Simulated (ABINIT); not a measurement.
Crystal: TaC.

```
CELL_PARAMETERS angstrom
0.00000 2.22300 2.22300
2.22300 0.00000 2.22300
2.22300 2.22300 0.00000
ATOMIC_POSITIONS crystal
Ta 0.00000 0.00000 0.00000
C 0.50000 0.50000 0.50000
```

Base run:

- Program: ABINIT 10.8.3 (patched build)
- Functional: r2SCAN
- Potentials or basis: unnamed-code NC r2SCAN
- Cutoff: 1469 eV
- k mesh: 10 × 10 × 10
- Occupations: fermi-dirac, width 0.05 eV
- Spin: no spin polarisation

Its results: band gap on the k mesh none (metal or under the smearing width); pressure 4.4 GPa.

Question: After a change of settings the same cell gave: band gap on the k mesh none (metal or under the smearing width); pressure -6.6 GPa. Which change was it?
A. potentials or basis from unnamed-code NC r2SCAN to SG15 NC PBE v1.2; cutoff from 1469 eV to 1306 eV; valence electrons from 17 to 31
B. potentials or basis from unnamed-code NC r2SCAN to PseudoDojo NC SR PBE v0.4.1 standard; cutoff from 1469 eV to 1333 eV
C. potentials or basis from unnamed-code NC r2SCAN to JTH PAW PBE v2.0; cutoff from 1469 eV to 626 eV
D. potentials or basis from unnamed-code NC r2SCAN to unnamed-code PAW PBE default generated set, frozen core; cutoff from 1469 eV to 490 eV

Answer: A.

Caveats: spin-orbit coupling is left out, which moves the levels of the heavy elements; the potentials were made for another functional, which shifts forces and pressure (some runs).

Run times: 5 timed runs behind this (r2SCAN band structure; inputs of 2 atoms) took 47 s to 6.1 min of wall time each (median 2.5 min), on 4 MPI ranks of Arm Neoverse V1. Launch command: `mpirun --bind-to none -np 4 abinit run.abi > log 2>&1`. The hosts were shared with other jobs.
